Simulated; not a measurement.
input.yaml

```yaml
crystal:
  lattice:
    - [0.0, 3.7106362304, 3.7106362304]
    - [3.7106362304, 0.0, 3.7106362304]
    - [3.7106362304, 3.7106362304, 0.0]
  atoms:
    - { symbol: Na, position: [0.25, 0.25, 0.25] }
    - { symbol: Na, position: [0.75, 0.75, 0.75] }
    - { symbol: Te, position: [0.0, 0.0, 0.0] }
basis:
  ecutwfc: 500
kpoints:
  mp_grid: { grid: [6, 6, 6] }
hamiltonian:
  xc: r2scan
scf:
  occupations: { method: gaussian, width: 0.02 }
output:
  forces: true
  stress: true
  eigenvalues: true
```

Command:
```bash
dft run input.yaml --threads 1 --pin off --max-ram 2560MiB --backend cpu --events-out ev --progress --plain --runs-dir out
```

The calculation used an electronic-structure code, DFT r2SCAN, scalar-relativistic, plane waves, PAW.

Abridged output:

```
Pseudopotentials: kind: paw
Pseudopotential: Na, paw, valence charge 9, recommended cutoff 500 eV (meta_gga)
Pseudopotential: Te, paw, valence charge 16, recommended cutoff 500 eV (meta_gga)
Functional definition: r2SCAN
Crystal: 3 atoms, lattice volume = 102.182 Å³
Basis set: ecut = 500 eV, 2637 PW (Γ), exchange–correlation on 160×160×160 points (64 copies of the dense FFT grid, shifted against one another)
Bands: 21, of which v1, the nominal top of the filled ones, is band 17 counted from 1 (16 counted from 0)
Symmetry: 48 space group operations
Space group: Fm-3m (ITA 225), of the structure as read, at distance tolerance 4.7e-5 Å
k-points: 16 of 216
Initial density: superposition of atomic densities (neutral atoms: chi_scale 0, normalization atom), corrected by the library's trained network
Initial wavefunctions: pseudopotential atomic-orbital guess
Functional: x = r2scan, c = r2scan; τ floored in thin density (d = 2e-4 eV/Å³)
SCF iter   1: F=—  HF=-9975.409845 eV  |F-HF|=—  |Δ(HF+E_count)|=         —  Δρ=5.92e-3  dr2=1.69e-2  dr2_τ=1.15e-3  ethr=1.77e-3  ⟨swp⟩=5.4  Hψ=1600  notcnv=0
SCF iter   2: F=—  HF=-9975.414446 eV  |F-HF|=—  |Δ(HF+E_count)|=   4.60e-3  Δρ=1.38e-3  dr2=1.24e-3  dr2_τ=3.82e-4  ethr=4.96e-5  ⟨swp⟩=2.9  Hψ=845  notcnv=0
SCF iter   3: F=—  HF=-9975.414954 eV  |F-HF|=—  |Δ(HF+E_count)|=   5.09e-4  Δρ=4.26e-4  dr2=9.25e-5  dr2_τ=1.38e-5  ethr=3.65e-6  ⟨swp⟩=2.0  Hψ=672  notcnv=0
SCF iter   4: F=—  HF=-9975.415053 eV  |F-HF|=—  |Δ(HF+E_count)|=   9.92e-5  Δρ=7.65e-5  dr2=5.75e-6  dr2_τ=2.77e-7  ethr=2.72e-7  ⟨swp⟩=2.1  Hψ=589  notcnv=0
SCF iter   5: F=—  HF=-9975.415055 eV  |F-HF|=—  |Δ(HF+E_count)|=   1.14e-6  Δρ=1.29e-5  dr2=2.82e-7  dr2_τ=6.92e-9  ethr=1.69e-8  ⟨swp⟩=2.0  Hψ=576  notcnv=0
SCF iter   6: F=-9975.415055 eV  HF=-9975.415054 eV  |F-HF|=1.74e-9  |Δ(HF+E_count)|=   4.05e-8  Δρ=1.77e-6  dr2=1.19e-9  dr2_τ=2.54e-10  ethr=2.94e-10  ⟨swp⟩=6.3  Hψ=1449  notcnv=0
SCF 1 converged in 6 iterations: F = -9975.415055 eV  dr2 = 1.19e-9
SCF converged after 6 iterations
Free energy (F): -9975.415055 eV
Harris-Foulkes:  -9975.415054 eV  (|F-HF|=1.74e-9)
Internal energy: -9975.415055 eV  (E = F + TS)
E sigma→0 (E₀):  -9975.415055 eV
Fermi energy:    3.435685 eV
--- Per-component energies (eV) ---
  E_band       = -801.294958
  E_kinetic    = 421.962330
  E_local      = -4417.643267  (includes V_loc(G=0)·N_el)
  E_nonlocal   = -78.083366
  E_hartree    = 1988.404882
  E_xc         = -188.820686
  E_vxc        = -222.270050  (∫ρ·V_xc dr)
  E_paw        = -5222.781625  (= ΣΔE_a)
  E_vpaw       = -498.824589  (= ΣTr[D̂ρ^β])
  E_aug_tail   = -0.000028  (compensation charges beyond the density's cutoff)
  E_vtau       = 16.753565  (kinetic-family band-sum trace: ∫τ·v_τ [+ j·A + Jᵃ·Aᵃ] dr)
  E_ewald      = -2478.685616
  E_core_change = 0.232321  (= ΣΔE_core)
  E_smearing   =  0.000000  (= −TS)
--- Forces (eV/Å), atoms counted from 1 ---
  atom   1  Na     0.00000000     0.00000000     0.00000000
  atom   2  Na     0.00000000     0.00000000     0.00000000
  atom   3  Te     0.00000000     0.00000000     0.00000000
--- Stress (GPa, compression-positive) ---
       -1.061005       0.000000       0.000000
        0.000000      -1.061005       0.000000
        0.000000       0.000000      -1.061005
  P = ⅓ Tr σ = -1.0610 GPa (-10.610 kbar)
--- Band table (eV; the first three rows and the last of 16) ---
  k-point 0: bands = ["-51.2593", "-51.2575", "-33.1079", "-33.1079", "-33.1079", "-33.1012", "-33.1012", "-21.6758", "-21.6758", "-21.6758", "-21.6614", "-21.6614", "-21.6614", "-7.1620", "2.1829", "2.1829", "2.1829", "4.6883", "8.3731", "8.3731", "8.3731"]
  k-point 1: bands = ["-51.2592", "-51.2576", "-33.1079", "-33.1079", "-33.1079", "-33.1012", "-33.1012", "-21.6752", "-21.6749", "-21.6749", "-21.6627", "-21.6624", "-21.6624", "-7.1125", "1.5962", "2.1344", "2.1344", "5.3709", "8.1810", "8.5268", "8.5268"]
  k-point 2: bands = ["-51.2588", "-51.2579", "-33.1079", "-33.1079", "-33.1078", "-33.1012", "-33.1012", "-21.6733", "-21.6724", "-21.6724", "-21.6660", "-21.6651", "-21.6651", "-7.0091", "0.8168", "2.0436", "2.0436", "6.0664", "8.2693", "8.2693", "8.3020"]
  k-point 15: bands = ["-51.2585", "-51.2582", "-33.1078", "-33.1078", "-33.1078", "-33.1012", "-33.1012", "-21.6816", "-21.6795", "-21.6740", "-21.6642", "-21.6589", "-21.6581", "-6.8871", "0.8520", "1.3259", "1.5392", "6.2371", "7.5902", "8.9088", "9.2456"]
```

The run converged.

Time: 5.5 s on 1 thread of Arm Neoverse V1, on a shared host, peak memory 0.61 GiB.